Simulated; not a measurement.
input.yaml

```yaml
crystal:
  lattice:
    - [3.2733854901, 0.0, 0.0]
    - [-1.6366927451, 2.8348349908, 0.0]
    - [0.0, 0.0, 3.5522784]
  atoms:
    - { symbol: Sc, position: [0.0, 0.0, 0.0] }
    - { symbol: B, position: [0.3333333333, 0.6666666667, 0.5] }
    - { symbol: B, position: [0.6666666667, 0.3333333333, 0.5] }
basis:
  ecutwfc: 420
kpoints:
  mp_grid: { grid: [15, 15, 12] }
hamiltonian:
  xc: pbesol
scf:
  occupations: { method: gaussian, width: 0.1 }
output:
  forces: true
  stress: true
  eigenvalues: true
  populations: true
```

It can be run as
```bash
dft run input.yaml --threads 1 --pin off --backend cpu --events-out ev --progress --plain --runs-dir out  # memory cap (--max-ram) not shown
```

Level of theory: DFT PBEsol, scalar-relativistic, plane waves, PAW.

Abridged output:

```
Pseudopotentials: kind: paw
Pseudopotential: Sc, paw, valence charge 11, recommended cutoff 420 eV (normal)
Pseudopotential: B, paw, valence charge 3, recommended cutoff 420 eV (normal)
Functional definition: PBEsol
Crystal: 3 atoms, lattice volume = 32.963 Å³
Basis set: ecut = 420 eV, 647 PW (Γ), exchange–correlation on 48×48×48 points (8 copies of the dense FFT grid, shifted against one another)
Bands: 13, of which v1, the nominal top of the filled ones, is band 9 counted from 1 (8 counted from 0)
Symmetry: 24 space group operations
Space group: P6/mmm (ITA 191), of the structure as read, at distance tolerance 3.2e-5 Å
k-points: 189 of 2700
Initial density: superposition of atomic densities (neutral atoms: chi_scale 0, normalization atom), corrected by the library's trained network
Initial wavefunctions: pseudopotential atomic-orbital guess
Functional: x = pbesol(κ = 0.804, μ = 0.12345679), c = pbesol(β = 0.046)
SCF iter   1: F=—  HF=-2419.149864 eV  |F-HF|=—  |Δ(HF+E_count)|=         —  Δρ=3.68e-3  dr2=4.85e-3  ethr=1.77e-3  ⟨swp⟩=4.2  Hψ=11854  notcnv=0
SCF iter   2: F=—  HF=-2419.148358 eV  |F-HF|=—  |Δ(HF+E_count)|=   1.51e-3  Δρ=2.14e-3  dr2=2.11e-3  ethr=2.85e-5  ⟨swp⟩=1.1  Hψ=4018  notcnv=0
SCF iter   3: F=—  HF=-2419.147702 eV  |F-HF|=—  |Δ(HF+E_count)|=   6.56e-4  Δρ=1.85e-4  dr2=5.50e-6  ethr=1.24e-5  ⟨swp⟩=2.0  Hψ=3208  notcnv=0
SCF iter   4: F=—  HF=-2419.147696 eV  |F-HF|=—  |Δ(HF+E_count)|=   6.85e-6  Δρ=3.82e-5  dr2=2.96e-7  ethr=3.24e-8  ⟨swp⟩=2.1  Hψ=3943  notcnv=0
SCF iter   5: F=-2419.147696 eV  HF=-2419.147696 eV  |F-HF|=1.15e-9  |Δ(HF+E_count)|=   1.38e-7  Δρ=6.82e-6  dr2=9.44e-9  ethr=1.74e-9  ⟨swp⟩=1.9  Hψ=2681  notcnv=0
SCF iter   6: F=-2419.147696 eV  HF=-2419.147696 eV  |F-HF|=4.55e-12  |Δ(HF+E_count)|=   3.78e-9  Δρ=6.47e-7  dr2=8.94e-11  ethr=5.55e-11  ⟨swp⟩=2.6  Hψ=8003  notcnv=0
SCF 1 converged in 6 iterations: F = -2419.147696 eV  dr2 = 8.94e-11
SCF converged after 6 iterations
Free energy (F): -2419.147696 eV
Harris-Foulkes:  -2419.147696 eV  (|F-HF|=4.55e-12)
Internal energy: -2419.142690 eV  (E = F + TS)
E sigma→0 (E₀):  -2419.145193 eV
Entropy (-TS):   -0.005006 eV (-1.669 meV/atom)
Fermi energy:    10.888540 eV
--- Per-component energies (eV) ---
  E_band       = -112.170916
  E_kinetic    = 354.748875
  E_local      = -776.375037  (includes V_loc(G=0)·N_el)
  E_nonlocal   = 103.968667
  E_hartree    = 265.413836
  E_xc         = -167.445122
  E_vxc        = -205.034768  (∫ρ·V_xc dr)
  E_paw        = -1082.170754  (= ΣΔE_a)
  E_vpaw       = -120.306141  (= ΣTr[D̂ρ^β])
  E_aug_tail   = 0.000005  (compensation charges beyond the density's cutoff)
  E_ewald      = -1117.441607
  E_core_change = 0.158447  (= ΣΔE_core)
  E_smearing   = -0.005006  (= −TS)
--- Forces (eV/Å), atoms counted from 1 ---
  atom   1  Sc     0.00000000     0.00000000     0.00000000
  atom   2  B      0.00000000     0.00000000     0.00000000
  atom   3  B      0.00000000     0.00000000     0.00000000
--- Stress (GPa, compression-positive) ---
      -22.489137       0.000000       0.000000
        0.000000     -22.489137       0.000000
        0.000000       0.000000     -11.128836
  P = ⅓ Tr σ = -18.7024 GPa (-187.024 kbar)
--- Band table (eV; the first three rows and the last of 189) ---
  k-point 0: bands = ["-37.4890", "-16.2823", "-16.0481", "-16.0481", "-0.3224", "9.5269", "9.8517", "9.8517", "10.5699", "14.5688", "14.5688", "15.4430", "15.4430"]
  k-point 1: bands = ["-37.4884", "-16.2927", "-16.0474", "-16.0474", "-0.2500", "8.8967", "9.9078", "9.9078", "11.1454", "14.2809", "14.2809", "15.3085", "15.3085"]
  k-point 2: bands = ["-37.4867", "-16.3208", "-16.0453", "-16.0453", "-0.0415", "7.9258", "10.0728", "10.0728", "11.9706", "13.7409", "13.7409", "14.9375", "14.9375"]
  k-point 188: bands = ["-37.4322", "-16.3386", "-16.2693", "-16.2693", "4.0220", "4.0220", "6.8732", "9.2879", "9.2879", "15.0806", "16.1672", "16.1672", "16.5525"]
--- Löwdin populations: 3 sites ---
  site symbol q [e]
     0     Sc     10.0800
     1      B      3.4446
     2      B      3.4446
  spilling = 0.001816 (of n_electrons = 17.000000)
```

The run converged.

Run time: the PBEsol single point behind this (3 atoms in its input) took 4.1 s of wall time on one thread (processor not recorded). The program was a development build.
